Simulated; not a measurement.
# Li2FeS2 (Immm): single point with PBE

Aim: the single point of Li2FeS2 with PBE.

Everything below comes from runs of the program. Logs are shortened: lines on timing, memory, paths and dates and some standing lists are left out, and cuts for length are marked.

**1. Starting point**

The structure is orthorhombic, space group Immm (No. 71). The conventional cell has a = 3.390 Å, b = 4.659 Å, c = 11.038 Å, α = 90.00°, β = 90.00°, γ = 90.00°. Around Fe (site symmetry mmm) lie 4 S at 2.27 Å. S (site symmetry mm2) has 2 Fe at 2.27 Å and 4 Li at 2.43 to 2.49 Å as nearest neighbours. Li (site symmetry mm2) has 4 S at 2.43 to 2.49 Å as nearest neighbours.

The cell comes from a database or a generator and needn't be the stable form of this composition.

**2. Single point, PBE, collinear spin, ferromagnetic start**

Input file input.yaml:

```yaml
crystal:
  lattice:
    - [-1.694771, 2.329354, 5.518847]
    - [1.694771, -2.329354, 5.518847]
    - [1.694771, 2.329354, -5.518847]
  atoms:
    - { symbol: Fe, position: [0.0, 0.0, 0.0], spin: 4.5 }
    - { symbol: S, position: [0.136185, 0.636185, 0.5] }
    - { symbol: S, position: [0.863815, 0.363815, 0.5] }
    - { symbol: Li, position: [0.301589, 0.301589, 0.0] }
    - { symbol: Li, position: [0.698411, 0.698411, 0.0] }
hamiltonian:
  xc: pbe
  pseudopotentials: { kind: paw }
magnetization:
  spin_polarized: true
kpoints:
  mp_grid: { grid: [10, 10, 10] }
scf:
  occupations: { method: fermi_dirac, width: 0.05 }
output:
  forces: true
  stress: true
  eigenvalues: true
```

Potentials or basis: built-in PAW.

The run is started by

```bash
$ dft run input.yaml --threads 2 --pin off --max-ram 5120MiB --backend cpu --events-out ev --progress --plain --runs-dir out
```

Log:

```text
Warning: where an SCF of this run starts from atoms to list the orders of its open shells, Fe (site 0, from 0) starts with 4.00 μB on its 3d shell, in the place of the 4.50 μB that the deck gives it: its open shells can hold no more by Hund's first rule. To start from spheres of the given moment, type scf.initial_density.shell_occupations: []
Warning: RAYON_NUM_THREADS=2 ignored (pool sized by the plan → 2); use --threads N
basis.fft_grid_basis auto: the FFT boxes are laid along the combinations [[1, 0, 1], [0, 1, 1], [0, 0, 1]] of the cell's own vectors, 4.659, 3.390 and 6.225 Å long. The dense box has 32×24×45 points. Along the cell's own vectors, as sized, it would have 45×45×45, 2.64 times as many. Of the 8 symmetry operations that the crystal satisfies within crystal.symmetry.tolerance (time reversal apart; of a slab, those that keep its plane) the dense box along the cell's own vectors carries 8, and the one as laid loses 6 of those. basis.fft_grid_basis: typed keeps the cell's own vectors: state it where this run's energies or levels are differenced outside the engine with another run's, or held beside a run that keeps those vectors.
Engine: dft, aarch64-unknown-linux-gnu
Pseudopotentials: kind: paw
Pseudopotential: Fe, paw, valence charge 16, recommended cutoff 420 eV (normal), Fe.paw
Pseudopotential: S, paw, valence charge 6, recommended cutoff 420 eV (normal), S.paw
Pseudopotential: Li, paw, valence charge 3, recommended cutoff 420 eV (normal), Li.paw
Functional definition: PBE
  parameter kappa = 0.804
  parameter beta = 0.06672455060314922
  exchange = pbe_x(kappa = kappa, mu = beta*pi^2/3)
  correlation = pbe_c(beta = beta)
Crystal: 5 atoms, lattice volume = 87.147 Å³
Basis set: ecut = 420 eV, 1701 PW (Γ), FFT grids on a1+a3, a2+a3, a3, exchange–correlation on 64×48×90 points (8 copies of the dense FFT grid, shifted against one another)
Bands: 25, of which v1, the nominal top of the filled ones, is band 17 counted from 1 (16 counted from 0)
Symmetry: 8 space group operations
Space group: Immm (ITA 71), of the structure as read, at distance tolerance 4.4e-5 Å
Magnetic group: BNS 71.533 (UNI 631), of the structure as read, at distance tolerance 4.4e-5 Å
k-points: 171 of 1000
Non-local potential: Fe, projectors of the file, l = 0: 3, l = 1: 2, l = 2: 3, l = 3: 1
Non-local potential: S, projectors of the file, l = 0: 2, l = 1: 2, l = 2: 2
Non-local potential: Li, projectors of the file, l = 0: 3, l = 1: 2, l = 2: 1
PAW form: soft (Blöchl's): semilocal exchange-correlation on the pseudo side does not see the compensation charge
PAW one-centre angular grid: Fe, 590 points (default); XC on 64 Gauss nodes
PAW one-centre angular grid: S, 110 points (default); XC on 64 Gauss nodes
PAW one-centre angular grid: Li, 110 points (default); XC on 64 Gauss nodes
Initial density: superposition of atomic densities (chi_scale 0.1, normalization cell, long waves kept (reshape's long-wave potential 0.02 eV rms))
Starting moments: Σ|m| = 4.5 μB on 1 of 5 sites
Initial wavefunctions: pseudopotential atomic-orbital guess
Functional: x = pbe(κ = 0.804, μ = 0.2195149727645171), c = pbe(β = 0.06672455060314922)
SCF iter   1: F=—  HF=-6697.090618 eV  |F-HF|=—  |Δ(HF+E_count)|=         —  Δρ=7.71e-2 (↑2.19e-2 ↓7.71e-2)  dr2=4.13e0  dr2_m=1.44e0  M=2.696 μB ∫|m|=2.875 μB  β_m=0.30  ethr=3.10e-3  ⟨swp⟩=6.3  Hψ=38729  notcnv=0
Mixer restart at iter 1: flushing history
preconditioner: auto → Kerker (q_TF=auto, 2.332 Å⁻¹)  [metal: Δε(μ)=0.006 eV  Ē_g=9.126 eV  σ=0.050 eV  W_gap=0.03  n_scr=20 (ndim 8)  ℏωp=18.7 eV  f_vac=0.000  D(μ)=6.18/eV (n_scr^D=68)]
spin=Collinear: Kerker preconditioning applied to the charge; magnetization (m = ρ↑ − ρ↓) channel mixes plain (no charge-response kernel on spin).
SCF iter   2: F=—  HF=-6697.477104 eV  |F-HF|=—  |Δ(HF+E_count)|=   3.86e-1  Δρ=4.42e-2 (↑2.79e-2 ↓4.42e-2)  dr2=8.51e-1  dr2_m=8.96e-1  M=2.684 μB ∫|m|=2.882 μB  β_m=0.47  ethr=3.10e-3  ⟨swp⟩=2.3  Hψ=18983  notcnv=0  defer=620
SCF iter   3: F=—  HF=-6697.688245 eV  |F-HF|=—  |Δ(HF+E_count)|=   2.11e-1  Δρ=3.72e-2 (↑2.24e-2 ↓3.72e-2)  dr2=5.54e-1  dr2_m=6.40e-1  M=2.254 μB ∫|m|=2.551 μB  β_m=0.25  ethr=2.50e-3  ⟨swp⟩=2.0  Hψ=13147  notcnv=0  defer=624
SCF iter   4: F=—  HF=-6697.784303 eV  |F-HF|=—  |Δ(HF+E_count)|=   9.61e-2  Δρ=1.95e-2 (↑1.95e-2 ↓1.21e-2)  dr2=1.14e-1  dr2_m=1.72e-1  M=2.078 μB ∫|m|=2.393 μB  β_m=0.69  ethr=1.63e-3  ⟨swp⟩=2.4  Hψ=12950  notcnv=0  defer=624
SCF iter   5: F=—  HF=-6697.756987 eV  |F-HF|=—  |Δ(HF+E_count)|=   2.73e-2  Δρ=5.51e-3 (↑5.51e-3 ↓5.18e-3)  dr2=1.74e-2  dr2_m=1.98e-2  M=2.009 μB ∫|m|=2.300 μB  β_m=0.67  ethr=3.36e-4  ⟨swp⟩=2.2  Hψ=17749  notcnv=0  defer=631
SCF iter   6: F=—  HF=-6697.756122 eV  |F-HF|=—  |Δ(HF+E_count)|=   8.65e-4  Δρ=3.42e-3 (↑1.81e-3 ↓3.42e-3)  dr2=1.19e-2  dr2_m=3.89e-3  M=2.012 μB ∫|m|=2.308 μB  β_m=0.83  ethr=5.10e-5  ⟨swp⟩=1.9  Hψ=10249  notcnv=0  defer=631
SCF iter   7: F=—  HF=-6697.764010 eV  |F-HF|=—  |Δ(HF+E_count)|=   7.89e-3  Δρ=3.58e-3 (↑2.84e-3 ↓3.58e-3)  dr2=1.38e-3  dr2_m=7.24e-3  M=2.017 μB ∫|m|=2.321 μB  β_m=0.92  ethr=3.51e-5  ⟨swp⟩=2.0  Hψ=14597  notcnv=0  defer=631
SCF iter   8: F=—  HF=-6697.766585 eV  |F-HF|=—  |Δ(HF+E_count)|=   2.58e-3  Δρ=1.84e-3 (↑7.27e-4 ↓1.84e-3)  dr2=7.49e-4  dr2_m=1.14e-3  M=2.011 μB ∫|m|=2.312 μB  β_m=0.96  ethr=4.06e-6  ⟨swp⟩=2.0  Hψ=16123  notcnv=0  defer=630
SCF iter   9: F=—  HF=-6697.767661 eV  |F-HF|=—  |Δ(HF+E_count)|=   1.08e-3  Δρ=5.15e-4 (↑2.80e-4 ↓5.15e-4)  dr2=1.04e-4  dr2_m=1.12e-4  M=2.009 μB ∫|m|=2.308 μB  β_m=0.97  ethr=2.20e-6  ⟨swp⟩=2.0  Hψ=15304  notcnv=0  defer=632
SCF iter  10: F=—  HF=-6697.767684 eV  |F-HF|=—  |Δ(HF+E_count)|=   2.24e-5  Δρ=2.26e-4 (↑2.26e-4 ↓1.28e-4)  dr2=3.64e-5  dr2_m=1.47e-5  M=2.009 μB ∫|m|=2.308 μB  β_m=0.99  ethr=3.06e-7  ⟨swp⟩=2.0  Hψ=14119  notcnv=0  defer=630
SCF iter  11: F=—  HF=-6697.767669 eV  |F-HF|=—  |Δ(HF+E_count)|=   1.43e-5  Δρ=7.49e-5 (↑5.15e-5 ↓7.49e-5)  dr2=2.00e-6  dr2_m=2.56e-6  M=2.009 μB ∫|m|=2.307 μB  β_m=0.99  ethr=1.07e-7  ⟨swp⟩=2.5  Hψ=12960  notcnv=0  defer=630
SCF iter  12: F=—  HF=-6697.767671 eV  |F-HF|=—  |Δ(HF+E_count)|=   1.82e-6  Δρ=8.41e-6 (↑6.74e-6 ↓8.41e-6)  dr2=3.21e-7  dr2_m=1.13e-8  M=2.008 μB ∫|m|=2.307 μB  β_m=1.00  ethr=5.87e-9  ⟨swp⟩=2.1  Hψ=12740  notcnv=0  defer=630
SCF iter  13: F=—  HF=-6697.767671 eV  |F-HF|=—  |Δ(HF+E_count)|=   2.41e-7  Δρ=9.25e-6 (↑3.06e-6 ↓9.25e-6)  dr2=4.03e-8  dr2_m=1.89e-8  M=2.008 μB ∫|m|=2.307 μB  β_m=1.00  ethr=2.94e-10  ⟨swp⟩=7.9  Hψ=38195  notcnv=0
SCF iter  14: F=-6697.767671 eV  HF=-6697.767671 eV  |F-HF|=1.29e-8  |Δ(HF+E_count)|=   4.07e-8  Δρ=6.02e-6 (↑8.93e-7 ↓6.02e-6)  dr2=1.09e-8  dr2_m=6.99e-9  M=2.008 μB ∫|m|=2.307 μB  ethr=1.19e-10  ⟨swp⟩=4.1  Hψ=24998  notcnv=0
SCF 1 converged in 14 iterations: F = -6697.767671 eV  dr2 = 1.09e-8
Symmetry: 4 space group operations
k-points: 282 of 1000
Initial density: read from a saved state, or passed on in memory by an earlier SCF of this step, an earlier step, the calling program or the single point that the run made first
Starting moments: Σ|m| = 4.5 μB on 1 of 5 sites; this step starts from the density that it was given
Initial wavefunctions: those read from a saved state, or passed on in memory by an earlier step or the calling program
iter 1 solved again at ethr=3.19e-11 eV; its pass at ethr=2.94e-6 eV (dr2=1.09e-8 eV) is discarded
SCF iter   1: F=—  HF=-6697.767671 eV  |F-HF|=—  |Δ(HF+E_count)|=         —  Δρ=6.02e-6 (↑8.93e-7 ↓6.02e-6)  dr2=1.09e-8  dr2_m=6.99e-9  M=2.008 μB ∫|m|=2.307 μB  ethr=3.19e-11  ⟨swp⟩=1.0  Hψ=74679  notcnv=0
preconditioner: auto → Kerker (q_TF=auto, 2.332 Å⁻¹)  [metal: Δε(μ)=0.046 eV  Ē_g=9.104 eV  σ=0.050 eV  W_gap=0.22  n_scr=20 (ndim 8)  ℏωp=18.7 eV  f_vac=0.058  D(μ)=1.58/eV (n_scr^D=6)]
spin=Collinear: Kerker preconditioning applied to the charge; magnetization (m = ρ↑ − ρ↓) channel mixes plain (no charge-response kernel on spin).
SCF iter   2: F=—  HF=-6697.773467 eV  |F-HF|=—  |Δ(HF+E_count)|=   5.80e-3  Δρ=5.45e-4 (↑5.45e-4 ↓3.45e-4)  dr2=7.12e-5  dr2_m=1.23e-4  M=2.013 μB ∫|m|=2.311 μB  ethr=2.94e-6  ⟨swp⟩=1.0  Hψ=67787  notcnv=0
SCF iter   3: F=—  HF=-6697.774734 eV  |F-HF|=—  |Δ(HF+E_count)|=   1.27e-3  Δρ=9.05e-5 (↑8.41e-5 ↓9.05e-5)  dr2=4.50e-5  dr2_m=1.48e-6  M=2.017 μB ∫|m|=2.313 μB  ethr=9.04e-7  ⟨swp⟩=1.0  Hψ=41450  notcnv=0
SCF iter   4: F=—  HF=-6697.774728 eV  |F-HF|=—  |Δ(HF+E_count)|=   5.67e-6  Δρ=2.97e-5 (↑2.37e-5 ↓2.97e-5)  dr2=1.78e-6  dr2_m=7.90e-8  M=2.017 μB ∫|m|=2.312 μB  ethr=1.44e-7  ⟨swp⟩=1.0  Hψ=30458  notcnv=0
SCF iter   5: F=-6697.774728 eV  HF=-6697.774728 eV  |F-HF|=4.38e-9  |Δ(HF+E_count)|=   6.86e-8  Δρ=3.38e-6 (↑3.38e-6 ↓2.29e-6)  dr2=6.30e-9  dr2_m=3.63e-9  M=2.017 μB ∫|m|=2.312 μB  ethr=2.94e-10  ⟨swp⟩=2.0  Hψ=39041  notcnv=0
SCF iter   6: F=-6697.774728 eV  HF=-6697.774728 eV  |F-HF|=4.45e-9  |Δ(HF+E_count)|=  6.37e-11  Δρ=3.40e-6 (↑3.40e-6 ↓2.31e-6)  dr2=6.43e-9  dr2_m=3.67e-9  M=2.017 μB ∫|m|=2.312 μB  ethr=1.85e-11  ⟨swp⟩=1.0  Hψ=46798  notcnv=0
SCF 2 converged in 6 iterations: F = -6697.774728 eV  dr2 = 6.43e-9
iter 1 solved again at ethr=1.89e-11 eV; its pass at ethr=3.10e-3 eV (dr2=6.43e-9 eV) is discarded
SCF iter   1: F=—  HF=-6697.774728 eV  |F-HF|=—  |Δ(HF+E_count)|=         —  Δρ=3.40e-6 (↑3.40e-6 ↓2.31e-6)  dr2=6.43e-9  dr2_m=3.67e-9  M=2.017 μB ∫|m|=2.312 μB  β_m=0.30  ethr=1.89e-11  ⟨swp⟩=1.0  Hψ=58111  notcnv=0
preconditioner: auto → Kerker (q_TF=auto, 2.332 Å⁻¹)  [metal: Δε(μ)=0.077 eV  Ē_g=9.103 eV  σ=0.050 eV  W_gap=0.33  n_scr=20 (ndim 8)  ℏωp=18.7 eV  f_vac=0.060  D(μ)=0.60/eV (n_scr^D=0)]
spin=Collinear: Kerker preconditioning applied to the charge; magnetization (m = ρ↑ − ρ↓) channel mixes plain (no charge-response kernel on spin).
SCF iter   2: F=-6697.774728 eV  HF=-6697.774728 eV  |F-HF|=9.86e-10  |Δ(HF+E_count)|=  1.98e-10  Δρ=2.67e-6 (↑1.55e-6 ↓2.67e-6)  dr2=5.13e-9  dr2_m=2.58e-9  M=2.017 μB ∫|m|=2.312 μB  ethr=1.89e-11  ⟨swp⟩=4.3  Hψ=44297  notcnv=0
SCF 3 converged in 2 iterations: F = -6697.774728 eV  dr2 = 5.13e-9
SCF converged after 2 iterations
Magnetization: 2.0170 μB (18.0085 up, 15.9915 down)
Absolute magnetization: 2.3117 μB (∫|ρ↑−ρ↓|, with the PAW one-centre terms)
Spin contamination: 0.0352 ħ² per cell (⟨S²⟩ above its minimum at these occupations)
Per-site moments (μB) at R_I (Å): [(1.8804287588515523, 0.9344526168452687), (-0.011207049930054008, 0.9344526168452688), (-0.011207049930054119, 0.9344526168452687), (0.0038246629136396743, 1.001757556296379), (0.0038246629136394032, 1.0017575562963792)]
Free energy (F): -6697.774728 eV
Harris-Foulkes:  -6697.774728 eV  (|F-HF|=9.86e-10)
Internal energy: -6697.768451 eV  (E = F + TS)
E sigma→0 (E₀):  -6697.771590 eV
Entropy (-TS):   -0.006277 eV (-1.255 meV/atom)
Fermi energy:    6.138521 eV
--- Per-component energies (eV) ---
  E_band       = -581.667018
  E_kinetic    = 609.627679
  E_local      = -4343.538305  (includes V_loc(G=0)·N_el)
  E_nonlocal   = 213.434420
  E_hartree    = 1815.621684
  E_xc         = -333.783522
  E_vxc        = -354.523802  (∫ρ·V_xc dr)
  E_paw        = -2611.492963  (= ΣΔE_a)
  E_vpaw       = -337.914756  (= ΣTr[D̂ρ^β])
  E_aug_tail   = 0.000749  (compensation charges beyond the density's cutoff)
  E_ewald      = -2047.638193
  E_smearing   = -0.006277  (= −TS)
  E_closure    = 0.000000  (closes the sum)
  Σ components = -6697.774728   (vs F -6697.774728, Δ=0.00e0)
--- Forces (eV/Å), atoms counted from 1 ---
  atom   1  Fe     0.00000000     0.00000000     0.00000000
  atom   2  S      0.00000000    -0.00409075     0.02880380
  atom   3  S      0.00000000     0.00409075    -0.02880380
  atom   4  Li     0.00000000     0.00799575     0.04337722
  atom   5  Li     0.00000000    -0.00799575    -0.04337722
  max |Σ_I F_I| component: 6.94e-18 eV/Å
--- Stress (GPa, compression-positive) ---
        1.703645       0.000000       0.000000
        0.000000       0.248723      -0.205075
        0.000000      -0.204998       0.852089
  P = ⅓ Tr σ = 0.9348 GPa (9.348 kbar)
--- Band table (eV; the first three rows and the last of 564) ---
  k-point 0 ↑: bands = ["-82.0112", "-48.2331", "-48.1045", "-47.9366", "-40.3733", "-40.3614", "-8.1608", "-6.7610", "-0.1830", "1.4293", "1.6021", "2.4852", "3.6947", "3.9184", "4.1691", "4.3232", "4.3412", "4.6168", "6.9407", "8.2643", "9.7078", "11.4686", "11.9753", "12.1151", "12.9681"]
  k-point 1 ↑: bands = ["-82.0111", "-48.2331", "-48.1054", "-47.9365", "-40.3726", "-40.3618", "-8.0757", "-6.7513", "-0.0678", "1.4833", "1.5687", "2.3038", "3.3278", "3.8108", "4.0661", "4.2082", "4.4913", "4.7410", "6.7905", "8.5409", "10.0003", "11.4478", "12.2081", "12.6048", "12.9379"]
  k-point 2 ↑: bands = ["-82.0110", "-48.2329", "-48.1078", "-47.9363", "-40.3706", "-40.3628", "-7.8389", "-6.7260", "0.2558", "1.3866", "1.7696", "1.9767", "2.2142", "3.5846", "4.0076", "4.2918", "4.5951", "4.8273", "6.7546", "8.7916", "10.6164", "11.3540", "12.1571", "12.4797", "12.5634"]
  k-point 281 ↓: bands = ["-79.7877", "-46.1666", "-46.1006", "-45.4702", "-40.3702", "-40.3583", "-7.8239", "-7.2521", "0.9838", "1.4873", "2.3896", "2.9491", "2.9708", "3.6953", "4.7554", "5.4182", "6.6227", "7.1941", "8.4503", "9.1824", "10.1136", "10.1471", "12.0399", "12.2898", "12.9527"]
```

Run time: 3.2 min. Hardware: 2 threads of Arm Neoverse V2, shared host; peak memory 2.5 GiB.

Results:

```yaml
Free_energy: -6697.7747 eV
Pressure: 0.9 GPa
Largest_force: 0.044 eV/Å
Band_gap_on_the_k_mesh: none (metal or under the smearing width)
Net_moment: 2.02 μB per cell
Absolute_moment: 2.31 μB per cell
Site_moments: Fe +1.88; S -0.01; Li +0.00 μB
```

Forces in eV/Å, atoms in the order of the input:
```
Fe   0.000  0.000  0.000
S    0.000 -0.004  0.029
S    0.000  0.004 -0.029
Li   0.000  0.008  0.043
Li   0.000 -0.008 -0.043
```

Stress tensor (GPa, compression positive):
```
 1.70  0.00  0.00
 0.00  0.25 -0.21
 0.00 -0.20  0.85
```

Levels at points of the mesh, in eV from the Fermi level:
Spin up:
```csv
k point,band 16,band 17,band 18,band 19,band 20,band 21
"(0.00, 0.00, 0.00)",-1.82,-1.80,-1.52,0.80,2.13,3.57
"(0.00, 0.00, -0.50)",-1.63,-1.45,-1.22,0.69,1.25,3.50
"(0.00, -0.50, 0.00)",-1.69,-1.51,-1.45,0.79,3.42,3.91
"(0.00, -0.50, -0.50)",-2.15,-1.33,-1.09,1.20,2.64,4.86
"(-0.50, 0.00, 0.00)",-1.92,-1.47,-1.15,1.20,2.64,4.85
"(-0.50, -0.50, -0.50)",-2.05,-1.92,-0.97,1.54,2.74,3.78
```
Spin down:
| k point | band 13 | band 14 | band 15 | band 16 | band 17 | band 18 | band 19 | band 20 |
| --- | --- | --- | --- | --- | --- | --- | --- | --- |
| (0.00, 0.00, 0.00) | -1.98 | -1.86 | -1.22 | -0.76 | 0.48 | 0.70 | 1.58 | 2.43 |
| (0.00, 0.00, -0.50) | -3.63 | -2.74 | -0.54 | -0.37 | 0.21 | 0.84 | 1.34 | 1.74 |
| (0.00, -0.50, 0.00) | -3.43 | -2.83 | -0.75 | -0.32 | 0.13 | 0.78 | 1.76 | 3.70 |
| (0.00, -0.50, -0.50) | -2.35 | -2.16 | -0.70 | -0.38 | 0.44 | 0.92 | 1.96 | 2.70 |
| (-0.50, 0.00, 0.00) | -2.35 | -2.16 | -0.79 | -0.35 | 0.43 | 0.96 | 1.97 | 2.71 |
| (-0.50, -0.50, -0.50) | -3.17 | -2.44 | -1.38 | -0.72 | 0.48 | 1.06 | 2.31 | 3.04 |

Caveat: a cell with one magnetic atom can't hold antiferromagnetic order, which such compounds often take. With open d or f shells a metallic result of PBE can be an artefact of self-interaction; +U or a hybrid may open a gap.
